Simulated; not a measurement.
Ta₇BiO₁₉: do the settings matter for the field gradients?

This input was run with an electronic-structure code:

```yaml
crystal:
  lattice:
    - [6.219769, 0.0, 0.0]
    - [-3.1098845, 5.3864779597, 0.0]
    - [0.0, 0.0, 20.02981]
  atoms:
    - { symbol: Ta, position: [0.6666666667, 0.3333333333, 0.0] }
    - { symbol: Ta, position: [0.6666666667, 0.3333333333, 0.5] }
    - { symbol: Ta, position: [0.3604, 0.00121, 0.15614] }
    - { symbol: Ta, position: [0.64081, 0.6396, 0.34386] }
    - { symbol: Ta, position: [0.99879, 0.35919, 0.15614] }
    - { symbol: Ta, position: [0.3604, 0.00121, 0.34386] }
    - { symbol: Ta, position: [0.64081, 0.6396, 0.15614] }
    - { symbol: Ta, position: [0.99879, 0.35919, 0.34386] }
    - { symbol: Ta, position: [0.99879, 0.6396, 0.84386] }
    - { symbol: Ta, position: [0.3604, 0.35919, 0.65614] }
    - { symbol: Ta, position: [0.64081, 0.00121, 0.84386] }
    - { symbol: Ta, position: [0.99879, 0.6396, 0.65614] }
    - { symbol: Ta, position: [0.3604, 0.35919, 0.84386] }
    - { symbol: Ta, position: [0.64081, 0.00121, 0.65614] }
    - { symbol: Bi, position: [0.3333333333, 0.6666666667, 0.0] }
    - { symbol: Bi, position: [0.3333333333, 0.6666666667, 0.5] }
    - { symbol: O, position: [0.75243, 0.0004, 0.15351] }
    - { symbol: O, position: [0.24797, 0.24757, 0.34649] }
    - { symbol: O, position: [0.9996, 0.75203, 0.15351] }
    - { symbol: O, position: [0.75243, 0.0004, 0.34649] }
    - { symbol: O, position: [0.24797, 0.24757, 0.15351] }
    - { symbol: O, position: [0.9996, 0.75203, 0.34649] }
    - { symbol: O, position: [0.9996, 0.24757, 0.84649] }
    - { symbol: O, position: [0.75243, 0.75203, 0.65351] }
    - { symbol: O, position: [0.24797, 0.0004, 0.84649] }
    - { symbol: O, position: [0.9996, 0.24757, 0.65351] }
    - { symbol: O, position: [0.75243, 0.75203, 0.84649] }
    - { symbol: O, position: [0.24797, 0.0004, 0.65351] }
    - { symbol: O, position: [0.6666666667, 0.3333333333, 0.16716] }
    - { symbol: O, position: [0.6666666667, 0.3333333333, 0.33284] }
    - { symbol: O, position: [0.6666666667, 0.3333333333, 0.83284] }
    - { symbol: O, position: [0.6666666667, 0.3333333333, 0.66716] }
    - { symbol: O, position: [0.3333333333, 0.6666666667, 0.1341] }
    - { symbol: O, position: [0.3333333333, 0.6666666667, 0.3659] }
    - { symbol: O, position: [0.3333333333, 0.6666666667, 0.8659] }
    - { symbol: O, position: [0.3333333333, 0.6666666667, 0.6341] }
    - { symbol: O, position: [0.37449, 0.95889, 0.25] }
    - { symbol: O, position: [0.5844, 0.62551, 0.25] }
    - { symbol: O, position: [0.04111, 0.4156, 0.25] }
    - { symbol: O, position: [0.04111, 0.62551, 0.75] }
    - { symbol: O, position: [0.37449, 0.4156, 0.75] }
    - { symbol: O, position: [0.5844, 0.95889, 0.75] }
    - { symbol: O, position: [0.4274, 0.0485, 0.0568] }
    - { symbol: O, position: [0.6211, 0.5726, 0.4432] }
    - { symbol: O, position: [0.9515, 0.3789, 0.0568] }
    - { symbol: O, position: [0.4274, 0.0485, 0.4432] }
    - { symbol: O, position: [0.6211, 0.5726, 0.0568] }
    - { symbol: O, position: [0.9515, 0.3789, 0.4432] }
    - { symbol: O, position: [0.9515, 0.5726, 0.9432] }
    - { symbol: O, position: [0.4274, 0.3789, 0.5568] }
    - { symbol: O, position: [0.6211, 0.0485, 0.9432] }
    - { symbol: O, position: [0.9515, 0.5726, 0.5568] }
    - { symbol: O, position: [0.4274, 0.3789, 0.9432] }
    - { symbol: O, position: [0.6211, 0.0485, 0.5568] }
kpoints:
  mp_grid: { grid: [4, 4, 1] }
scf:
  occupations: { method: fermi_dirac, width: 2.0 }
  max_iter: 60
hamiltonian:
  xc: pbe
  pseudopotentials: { kind: paw }
output:
  forces: true
  stress: true
  populations: true
  efg:
    quadrupole_moments_barn: { Ta: 3.17, Bi: -0.516, O: -0.02558 }
    contact_densities: true
```

It converged. Of its output the block on the nuclei alone is shown, without the SCF iterations, energies, forces and stress (one atom of each set):

```
--- PAW observables at the nuclei: V_zz in 10²¹ V/m², potentials from the cell's mean, atoms counted from 1 ---
  atom   1  Ta V_zz =    +0.711484   η = 0.0000   by run symmetry: allowed   C_q = +54.5355 MHz
            electrostatic potential = -14490.440410 V   contact ρ = 8154449.814068 e/Å³
  atom   3  Ta V_zz =   +25.164100   η = 0.1626   by run symmetry: allowed   C_q = +1928.8348 MHz
            electrostatic potential = -14490.403854 V   contact ρ = 8154452.947900 e/Å³
  atom  15  Bi V_zz =    -0.496909   η = 0.0000   by run symmetry: allowed   C_q = +6.1998 MHz
            electrostatic potential = -17831.147395 V   contact ρ = 17906648.431001 e/Å³
  atom  17  O  V_zz =    -0.944357   η = 0.6377   by run symmetry: allowed   C_q = +0.5841 MHz
            electrostatic potential = -626.684648 V   contact ρ = 2159.196997 e/Å³
  atom  29  O  V_zz =    -0.984193   η = 0.0000   by run symmetry: allowed   C_q = +0.6087 MHz
            electrostatic potential = -626.626636 V   contact ρ = 2158.262566 e/Å³
  atom  33  O  V_zz =    -0.327318   η = 0.0000   by run symmetry: allowed   C_q = +0.2025 MHz
            electrostatic potential = -626.539820 V   contact ρ = 2158.669787 e/Å³
  atom  37  O  V_zz =    -0.533949   η = 0.3391   by run symmetry: allowed   C_q = +0.3303 MHz
            electrostatic potential = -626.785535 V   contact ρ = 2159.072063 e/Å³
  atom  43  O  V_zz =    -0.938752   η = 0.9904   by run symmetry: allowed   C_q = +0.5806 MHz
            electrostatic potential = -626.701861 V   contact ρ = 2159.679570 e/Å³
```

(1) Can these gradients be trusted, and how do they compare with a run on standard settings?

Results:

(1) No. Against the standard input the change is `scf.occupations`: {method: fermi_dirac, width: 0.02} → {method: fermi_dirac, width: 2.0}; `scf.max_iter`: not typed → 60. A site carries the number of its first atom; V_zz in 10²¹ V/m².

```tsv
site	V_zz standard	η standard	V_zz here	η here
Ta1	0.42	0.00	0.71	0.00
Ta3	30.7	0.27	25.2	0.16
Bi	7.48	0.00	-0.50	0.00
O17	2.45	0.64	-0.94	0.64
O29	-2.19	0.00	-0.98	0.00
O33	-0.68	0.00	-0.33	0.00
O37	-2.18	0.81	-0.53	0.34
O43	-2.01	0.44	-0.94	0.99
```

The largest change of V_zz along a kept axis is on Bi, from 7.48 to -0.50. In per cent, |V_zz| changes by -18 on Ta, -75 to -52 on O (all sites that start above 0.5, bar those whose gradient vanishes or changes sign or whose main axis turns by over 40°). Where |V_zz| stays above 0.1 and the axes keep their order, η moves most on O43, from 0.44 to 0.99. V_zz changes sign on Bi (same axis). On O17 the largest principal value lies along another axis in the second run, so the two V_zz can't be compared directly. At these positions the changed run has forces up to 1.2 eV/Å, so its atoms aren't at their own equilibrium. Its pressure is 40 GPa, against 6 GPa in the reference run. SCF iterations: 9 and 8. New warnings: gemm arenas ram narrowed, subspace factor ram capped. The changed input holds a smearing of electronvolts, so its numbers aren't properties of the crystal.

On the reference run: At this cell the PBE pressure is 6 GPa, so with PBE the cell would grow if it were relaxed. The largest force is 0.3 eV/Å, so the atoms aren't at the calculated equilibrium and relaxing them would move these values. Spin–orbit coupling is left out, which by the program's warning shifts gradients at and beside heavy atoms such as Bi by some per cent, and by up to a factor of two. With these PAW files V_zz is typically within 2 to 3 % of all-electron values, but misses above 10 % occur on Ta.

Run times: of two timed runs behind this (inputs of 54 atoms), the shorter took 3 min of wall time and the longer 9.1 min, on one thread of Arm Neoverse V1. Launch command: `dft run input.yaml --threads 1 --pin off --max-ram 3072MiB --backend cpu --events-out ev --progress --plain --runs-dir out`. The hosts were shared with other jobs. The program was a development build.
